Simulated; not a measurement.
The system is HgS.

```
Hg S
1.0
     0.00000    2.79076    2.79076
     2.79076    0.00000    2.79076
     2.79076    2.79076    0.00000
Hg S
1 1
Direct
  0.00000 0.00000 0.00000
  0.50000 0.50000 0.50000
```

Measurements of this composition are mostly on another form, of space group No. 152.

| Quantity | Value |
| --- | --- |
| Program | unnamed code |
| Task | relaxation of cell and atoms |
| Functional | PBE0 |
| Potentials or basis | built-in PAW |
| Cutoff | 420 eV (not typed: the program's choice for these potentials) |
| k mesh | 4 × 4 × 4 |
| Occupations | fermi-dirac, width 0.05 eV |
| Spin | no spin polarisation |

At the start: volume 21.74 Å³/atom.

Task: Where does the relaxation end?

Result: It ends after 5 steps and the volume is 21.01 Å³/atom (-3.3 %); space group Fm-3m (No. 225, to 0.05 Å).

Step by step:
| step | energy change (eV) | largest force (eV/Å) | volume (Å³) |
| --- | --- | --- | --- |
| 1 | 0.0000 | 0.0000 | 43.47 |
| 2 | -0.0048 | 0.0000 | 40.87 |
| 3 | -0.0123 | 0.0000 | 42.09 |
| 4 | -0.0124 | 0.0000 | 42.02 |
| 5 | -0.0116 | 0.0000 | 42.02 |

Final structure:
```
Hg S
1.0
     0.00000    2.75927    2.75927
     2.75927    0.00000    2.75927
     2.75927    2.75927    0.00000
Hg S
1 1
Direct
  0.00000 0.00000 0.00000
  0.50000 0.50000 0.50000
```

Caveat: the k mesh is coarse (spacing up to 0.49 Å⁻¹), so the values aren't converged, least of all with exact exchange; the plane-wave basis is chosen anew once the cell has moved, so the energies of steps on either side of that aren't comparable; the PAW data sets come from PBE, with cores solved anew for the run's functional, which leaves a small shift of forces and pressure.

Run time: the PBE0 cell relaxation behind this (2 atoms in its input) took 14 s of wall time on 2 threads of AMD EPYC 9R45 (Zen 5), with a peak memory of 0.73 GiB. The command was `dft run input.yaml --threads 2 --pin off --max-ram 5632MiB --backend cpu --events-out ev --progress --plain --runs-dir out`. The host was shared, so the time is rough. The program was a development build.
